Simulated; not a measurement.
# KFe2As2 (I4/mmm): from the first guess to the electronic structure, part 2 of 2

What volume does KFe2As2 (I4/mmm) take, and is it a metal or an insulator at this level? The pressure is brought towards zero step by step, and the electronic structure follows.

DFT PBE, scalar-relativistic, plane waves, PAW. The steps go on from the part before. Spin polarisation is switched off on purpose; where the compound carries moments, volume, stiffness and gap are then not the real material's.

## (3) Full relaxation once more, on the mesh of the new cell

Contents of input.yaml:

```yaml
crystal:
  lattice:
    - [-1.8909938526, 1.8909938526, 6.9415667043]
    - [1.8909938526, -1.8909938526, 6.9415667043]
    - [1.8909938526, 1.8909938526, -6.9415667043]
  atoms:
    - { symbol: K, position: [0.0, 0.0, 0.0] }
    - { symbol: Fe, position: [0.75, 0.25, 0.5] }
    - { symbol: Fe, position: [0.25, 0.75, 0.5] }
    - { symbol: As, position: [0.3469227992, 0.3469227992, 0.0] }
    - { symbol: As, position: [0.6530772008, 0.6530772008, 0.0] }
basis:
  ecutwfc: 420
  ecutrho_ratio: 4
kpoints:
  mp_grid: { grid: [14, 14, 14] }
hamiltonian:
  xc: pbe
scf:
  occupations: { method: gaussian, width: 0.05 }
output:
  forces: true
  stress: true
  eigenvalues: true
relax:
  f_tol: 0.01
  max_steps: 30
  cell: { stress_tol: 0.04 }
```

On the command line:

```console
dft run input.yaml --threads 1 --pin off --max-ram 2560MiB --backend cpu --events-out ev --progress --plain --runs-dir out
```

Log, shortened:

```text
Warning: RAYON_NUM_THREADS=1 ignored (pool sized by the plan → 1); use --threads N
[...]
Pseudopotentials: kind: paw
Pseudopotential: K, paw, valence charge 9, recommended cutoff 420 eV (normal), K.paw
Pseudopotential: Fe, paw, valence charge 16, recommended cutoff 420 eV (normal), Fe.paw
Pseudopotential: As, paw, valence charge 15, recommended cutoff 420 eV (normal), As.paw
Functional definition: PBE
[...]
Crystal: 5 atoms, lattice volume = 99.288 Å³
Basis set: ecut = 420 eV, 1939 PW (Γ), FFT grids on a1+a3, a2+a3, a3, exchange–correlation on 54×54×100 points (8 copies of the dense FFT grid, shifted against one another)
Bands: 43, of which v1, the nominal top of the filled ones, is band 36 counted from 1 (35 counted from 0)
Symmetry: 16 space group operations
Space group: I4/mmm (ITA 139), of the structure as read, at distance tolerance 4.6e-5 Å
k-points: 244 of 2744
[...]
  atom   5  As     0.00000000    -0.00000000     0.00338856
[...]
--- Stress (GPa, compression-positive) ---
        0.027229       0.000000      -0.000000
        0.000000       0.027229      -0.000000
       -0.000000       0.000000       0.022527
  P = ⅓ Tr σ = 0.0257 GPa (0.257 kbar)
--- Band table (eV; the first three rows and the last of 244) ---
[...]
--- Relaxed structure (1 steps of the walk, 1 accepted, 1 SCFs on fresh bases) ---
  F+E_penalty+E_count = -20212.40744674 eV   max|allowed force component| = 3.389e-3 eV/Å   (the final SCF, on the basis selected at the relaxed cell)
  cell:  # Å, volume = 99.2882 Å³
    - [-1.8909938526, 1.8909938526, 6.9415667043]
    - [1.8909938526, -1.8909938526, 6.9415667043]
    - [1.8909938526, 1.8909938526, -6.9415667043]
  atoms:
    - { symbol: K, position: [0.0, 0.0, 0.0] }
    - { symbol: Fe, position: [0.75, 0.25000000000000006, 0.5] }
    - { symbol: Fe, position: [0.25000000000000006, 0.75, 0.5] }
    - { symbol: As, position: [0.3469227992, 0.3469227992, 0.0] }
    - { symbol: As, position: [0.6530772008000001, 0.6530772008000001, 0.0] }
```

It took 2.1 min on 1 thread of Arm Neoverse V1, shared host; peak memory 0.92 GiB.

How the relaxation went:

```csv
step,energy from step 1 (meV/atom),largest force component (eV/Å),pressure (GPa),volume (Å³/atom)
1,0.0,0.003,0.03,19.858
2,0.0,0.003,0.03,19.858
```

Step 1 is the start. Step 2 repeats the geometry before it on a plane-wave basis chosen anew for the final cell, which leaves the energy as it was. The run keeps the 16 symmetry operations that it found, so it can't reach a distortion that breaks them.

This gives: volume 19.858 Å³/atom, pressure 0.03 GPa, metallic.

## (4) The cell, before and after

How the cell compares, before and after:

| cell as typed | before | after | change |
| --- | --- | --- | --- |
| a (Å) | 7.161 | 7.439 | +3.9 % |
| b (Å) | 7.161 | 7.439 | +3.9 % |
| c (Å) | 7.161 | 7.439 | +3.9 % |
| α (°) | 150.38 | 150.55 | +0.17° |
| β (°) | 150.38 | 150.55 | +0.17° |
| γ (°) | 42.39 | 42.14 | -0.25° |
| volume (Å³/atom) | 17.901 | 19.858 | +10.9 % |
| shortest distance (Å) | 2.239 | 2.321 | +3.7 % |
| space group | I4/mmm | I4/mmm | same |

## (5) A single point with the electronic structure

Changes to input.yaml since step 3:

```diff
@@ -16,2 +16,9 @@
   mp_grid: { grid: [14, 14, 14] }
+  band_path:
+    path:
+      - [[0.0, 0.0, 0.0], [0.0, 0.0, 0.5], [0.25, 0.25, 0.25], [0.0, 0.5, 0.0], [0.0, 0.0, 0.0], [0.5, 0.5, -0.5], [0.26855262, 0.73144738, -0.26855262]]
+      - [[-0.26855262, 0.26855262, 0.26855262], [0.0, 0.0, 0.0]]
+      - [[0.0, 0.0, 0.5], [-0.03710524, 0.03710524, 0.5]]
+      - [[0.5, 0.5, -0.03710524], [0.5, 0.5, -0.5]]
+    npoints: 14
 hamiltonian:
@@ -20,2 +27,3 @@
   occupations: { method: gaussian, width: 0.05 }
+  n_extra_bands: 21
 output:
@@ -24,5 +32,4 @@
   eigenvalues: true
-relax:
-  f_tol: 0.01
-  max_steps: 30
-  cell: { stress_tol: 0.04 }
+  populations: true
+  dos: { projected: true, de: 0.02, nscf_kmesh: { grid: [21, 21, 21] } }
+  bader: true
```

On the command line:

```console
dft run input.yaml --threads 1 --pin off --max-ram 2560MiB --backend cpu --events-out ev --progress --plain --runs-dir out
```

Log:

```text
Warning: RAYON_NUM_THREADS=1 ignored (pool sized by the plan → 1); use --threads N
basis.fft_grid_basis auto: the FFT boxes are laid along the combinations [[1, 0, 1], [0, 1, 1], [0, 0, 1]] of the cell's own vectors, 3.782, 3.782 and 7.439 Å long. The dense box has 27×27×50 points. Along the cell's own vectors, as sized, it would have 50×50×50, 3.43 times as many. Of the 16 symmetry operations that the crystal satisfies within crystal.symmetry.tolerance (time reversal apart; of a slab, those that keep its plane) the dense box along the cell's own vectors carries 16, and the one as laid loses 12 of those. basis.fft_grid_basis: typed keeps the cell's own vectors: state it where this run's energies or levels are differenced outside the engine with another run's, or held beside a run that keeps those vectors.
scf.n_extra_bands = 21 over 36 filled bands (N_el = 71.0): the run solves 57 bands
[... 10 set-up lines as earlier in the session ...]
Crystal: 5 atoms, lattice volume = 99.288 Å³
Basis set: ecut = 420 eV, 1939 PW (Γ), FFT grids on a1+a3, a2+a3, a3, exchange–correlation on 54×54×100 points (8 copies of the dense FFT grid, shifted against one another)
Bands: 57, of which v1, the nominal top of the filled ones, is band 36 counted from 1 (35 counted from 0)
[... 2 set-up lines as earlier in the session ...]
k-points: 244 of 2744
[... 10 set-up lines as earlier in the session ...]
SCF iter   1: F=—  HF=-20212.413404 eV  |F-HF|=—  |Δ(HF+E_count)|=         —  Δρ=8.02e-3  dr2=6.56e-2  ethr=1.77e-3  ⟨swp⟩=6.0  Hψ=57632  notcnv=0  defer=1185
preconditioner: auto → LDOS  [metal: Δε(μ)=0.006 eV  Ē_g=12.693 eV  σ=0.050 eV  W_gap=0.07  n_scr=32 (ndim 8)  ℏωp=21.4 eV  f_vac=0.063  D(μ)=5.57/eV (n_scr^D=50)  β→1.0]
SCF iter   2: F=—  HF=-20212.417020 eV  |F-HF|=—  |Δ(HF+E_count)|=   3.62e-3  Δρ=1.02e-2  dr2=8.40e-2  ethr=9.24e-5  ⟨swp⟩=2.0  Hψ=18843  notcnv=0  defer=3969
SCF iter   3: F=—  HF=-20212.407849 eV  |F-HF|=—  |Δ(HF+E_count)|=   9.17e-3  Δρ=2.03e-3  dr2=3.21e-3  ethr=9.24e-5  ⟨swp⟩=2.0  Hψ=13193  notcnv=0  defer=3969
SCF iter   4: F=—  HF=-20212.407495 eV  |F-HF|=—  |Δ(HF+E_count)|=   3.54e-4  Δρ=6.29e-4  dr2=1.56e-4  ethr=4.53e-6  ⟨swp⟩=2.0  Hψ=13345  notcnv=0  defer=3969
SCF iter   5: F=—  HF=-20212.407447 eV  |F-HF|=—  |Δ(HF+E_count)|=   4.88e-5  Δρ=8.20e-5  dr2=4.41e-6  ethr=2.19e-7  ⟨swp⟩=2.0  Hψ=12532  notcnv=0  defer=3969
SCF iter   6: F=—  HF=-20212.407447 eV  |F-HF|=—  |Δ(HF+E_count)|=   1.82e-7  Δρ=3.51e-5  dr2=1.38e-6  ethr=6.21e-9  ⟨swp⟩=2.0  Hψ=12598  notcnv=0  defer=3969
SCF iter   7: F=-20212.407447 eV  HF=-20212.407447 eV  |F-HF|=6.46e-9  |Δ(HF+E_count)|=   9.20e-9  Δρ=4.08e-6  dr2=1.97e-8  ethr=1.41e-10  ⟨swp⟩=10.1  Hψ=76725  notcnv=0
SCF 1 converged in 7 iterations: F = -20212.407447 eV  dr2 = 1.97e-8
NSCF: frozen V_eff on 130 k-points
NSCF: frozen V_eff on 726 k-points
SCF converged after 7 iterations
Free energy (F): -20212.407447 eV
Harris-Foulkes:  -20212.407447 eV  (|F-HF|=6.46e-9)
Internal energy: -20212.400617 eV  (E = F + TS)
E sigma→0 (E₀):  -20212.404032 eV
Entropy (-TS):   -0.006830 eV (-1.366 meV/atom)
Fermi energy:    10.139526 eV
--- Per-component energies (eV) ---
  E_band       = -1192.276207
  E_kinetic    = 1172.282125
  E_local      = -12930.648561  (includes V_loc(G=0)·N_el)
  E_nonlocal   = -893.329498
  E_hartree    = 6126.732161
  E_xc         = -531.671802
  E_vxc        = -630.184434  (∫ρ·V_xc dr)
  E_paw        = -7185.100388  (= ΣΔE_a)
  E_vpaw       = -163.869012  (= ΣTr[D̂ρ^β])
  E_aug_tail   = 0.001698  (compensation charges beyond the density's cutoff)
  E_ewald      = -5970.666352
  E_smearing   = -0.006830  (= −TS)
  E_closure    = 0.000000  (closes the sum)
  Σ components = -20212.407447   (vs F -20212.407447, Δ=0.00e0)
--- Forces (eV/Å), atoms counted from 1 ---
  atom   1  K      0.00000000     0.00000000     0.00000000
  atom   2  Fe     0.00000000    -0.00000000     0.00000000
  atom   3  Fe     0.00000000    -0.00000000     0.00000000
  atom   4  As    -0.00000000    -0.00000000    -0.00340356
  atom   5  As     0.00000000    -0.00000000     0.00340356
  max |Σ_I F_I| component: 9.11e-18 eV/Å
--- Stress (GPa, compression-positive) ---
        0.027292       0.000000      -0.000000
        0.000000       0.027292       0.000000
        0.000000       0.000000       0.022837
  P = ⅓ Tr σ = 0.0258 GPa (0.258 kbar)
--- Band table (eV; the first three rows and the last of 244) ---
  k-point 0: bands = ["-76.2742", "-76.2490", "-42.4972", "-42.4972", "-42.3799", "-42.3799", "-42.2255", "-42.1980", "-24.9039", "-24.9006", "-24.8879", "-24.8878", "-24.8878", "-24.8877", "-24.8877", "-24.8867", "-24.8694", "-24.8692", "-20.4827", "-4.0352", "-3.8989", "-3.8989", "-1.9259", "-0.3982", "5.4880", "6.4200", "7.1494", "7.1494", "7.8658", "8.3126", "8.3126", "9.6711", "9.7699", "10.3973", "10.7270", "10.7270", "11.1373", "12.4573", "13.5234", "13.5234", "13.5962", "13.9873", "15.3778", "15.5913", "16.4437", "17.2267", "17.2267", "18.3811", "18.3943", "20.4258", "20.4258", "21.1499", "21.1499", "21.1935", "21.6660", "21.8667", "24.0295"]
  k-point 1: bands = ["-76.2735", "-76.2496", "-42.4980", "-42.4909", "-42.3865", "-42.3793", "-42.2247", "-42.1987", "-24.9036", "-24.9005", "-24.8880", "-24.8879", "-24.8879", "-24.8878", "-24.8877", "-24.8867", "-24.8693", "-24.8691", "-20.4805", "-4.0257", "-3.9207", "-3.9116", "-1.8454", "-0.3896", "5.5788", "6.4644", "7.0183", "7.1762", "7.9281", "8.0913", "8.2775", "9.6901", "9.7692", "10.3373", "10.5209", "10.5258", "11.2819", "12.5078", "12.8601", "12.9373", "14.3834", "14.5945", "15.4913", "15.8450", "16.7953", "17.0891", "17.4533", "18.2188", "18.5100", "19.4036", "20.0074", "20.4703", "21.2038", "21.3807", "21.9463", "22.2578", "24.0873"]
  k-point 2: bands = ["-76.2718", "-76.2513", "-42.5001", "-42.4731", "-42.4051", "-42.3777", "-42.2227", "-42.2005", "-24.9029", "-24.9003", "-24.8886", "-24.8884", "-24.8879", "-24.8878", "-24.8878", "-24.8870", "-24.8691", "-24.8689", "-20.4742", "-4.0001", "-3.9746", "-3.9470", "-1.6195", "-0.3624", "5.8170", "6.5961", "6.7217", "7.2504", "7.5410", "8.0756", "8.1873", "9.7147", "9.7392", "10.0989", "10.1806", "10.2184", "11.4297", "12.2452", "12.3633", "12.5103", "15.0858", "15.3043", "15.8154", "16.5618", "16.7561", "17.5561", "17.7531", "17.9646", "18.1139", "18.9537", "19.1659", "20.6211", "20.6942", "21.2935", "21.9304", "22.0548", "24.7839"]
  k-point 243: bands = ["-76.2742", "-76.2490", "-42.4972", "-42.4972", "-42.3799", "-42.3799", "-42.2254", "-42.1980", "-24.9039", "-24.9006", "-24.8879", "-24.8878", "-24.8878", "-24.8878", "-24.8878", "-24.8867", "-24.8695", "-24.8691", "-20.4827", "-4.0708", "-3.8988", "-3.8988", "-1.7171", "-0.6347", "5.9454", "6.1551", "7.1324", "7.1324", "7.8660", "8.3306", "8.3306", "9.7389", "10.3463", "10.3976", "10.4217", "10.7611", "10.7611", "11.1373", "13.4494", "13.4494", "14.2567", "14.7446", "15.3826", "16.3850", "16.4919", "17.6279", "18.1187", "18.1187", "18.1946", "18.1946", "18.3793", "19.6726", "22.3746", "23.7865", "24.0987", "24.0987", "24.2841"]
--- Löwdin populations: 5 sites ---
  site symbol       q [e]
     0      K      8.2763
     1     Fe     15.6709
     2     Fe     15.6709
     3     As     15.4360
     4     As     15.4360
  spilling = 0.007180 (of n_electrons = 71.000000)
--- Bader charges: 5 sites ---
  site symbol  charge [e]  shift [e]
     0      K      0.7641     0.0000
     1     Fe      0.2249     0.0027
     2     Fe      0.2249     0.0027
     3     As     -0.6069     0.0027
     4     As     -0.6069     0.0027
  estimated error of the sums over rays = 4.5e-4 e
```

It took 5 min on 1 thread of Arm Neoverse V1, shared host; peak memory 2.2 GiB.

This gives: volume 19.858 Å³/atom, pressure 0.03 GPa, metallic.

Levels next to the Fermi level at the named points, in eV from the Fermi level:

```csv
point,filled,empty
Γ,-1.83 -0.47 -0.37,0.26 0.59 0.59
X,-1.35 -0.28 -0.22,0.00 0.00 1.35
P,-1.36 -0.25 -0.25,0.00 0.00 1.36
N,-0.73 -0.50 -0.42,1.51 1.58 2.51
M,-1.81 -1.81 -0.40,0.21 0.26 0.28
S,-0.67 -0.51 -0.36,1.31 1.94 2.41
S0,-0.67 -0.51 -0.36,1.31 1.94 2.41
R,-0.30 -0.15 0.00,0.05 1.38 1.38
G,-0.30 -0.15 0.00,0.05 1.38 1.38
```

Bands that cross the Fermi level on the path (counted from 0), with the number of crossings: 32: 3, 33: 5, 34: 5, 35: 5, 36: 4.

States per cell in windows of 1 eV (zero at the Fermi level), total and by projection:

```csv
from,to,total,Fe 3d,As 4p
-7,-6,0.00,0.00,0.00
-6,-5,0.00,0.00,0.00
-5,-4,3.05,0.63,1.77
-4,-3,2.30,0.85,1.22
-3,-2,6.34,2.83,3.27
-2,-1,3.54,2.86,0.47
-1,0,7.57,6.71,0.52
0,1,2.28,1.73,0.41
1,2,4.42,2.51,1.40
2,3,2.06,0.82,0.99
3,4,0.65,0.15,0.27
4,5,1.87,0.10,0.13
5,6,3.92,0.16,0.23
```

The projection uses the shells of the potentials' files: it has no valence p orbitals on K, Fe, nor d on K, so such weight is missing from the shares.

## (6) Results

The summary covers parts 1 to 2. Changes of volume or cell count from the first structure of part 1.

```
                 quantity                                                                       value
              space group                                                            I4/mmm (No. 139)
        conventional cell  a = 3.782 Å, b = 3.782 Å, c = 13.883 Å, α = 90.00°, β = 90.00°, γ = 90.00°
                   volume                                                              19.858 Å³/atom
                 pressure                                                                    0.03 GPa
                      gap                                                                none (metal)
states at the Fermi level     about 6.3 (mean within 0.5 eV; 4.4 at the level itself) per eV per cell
            Bader charges                                               K +0.76; Fe +0.22; As -0.61 e
```

What this shows: Over the 2 runs shown the cell moved from 17.90 to 19.86 Å³/atom, a change of +10.9 %, where the pressure is zero within 0.03 GPa. There is no gap at this level of theory; the largest share of the states at the Fermi level is Fe 3d (92 % of the projected weight). K gives up the most charge, +0.76 e by Bader's partition. Measured lattice constant a of KFe2As2: 3.8414 Å (powder; quoted in “Superconductivity in a 122-type Fe-based compound (La,Na,K)Fe2As2”, 2018, pmc:6235837). This calculation gives 3.782 Å (-1.5 %). The calculation is for 0 K without zero-point motion. Against the measured lattice constant c of KFe2As2, 13.837 Å (powder; quoted in “Superconductivity in a 122-type Fe-based compound (La,Na,K)Fe2As2”, 2018, pmc:6235837), the calculated 13.883 Å is off by +0.3 %. Spin polarisation wasn't allowed in this run.
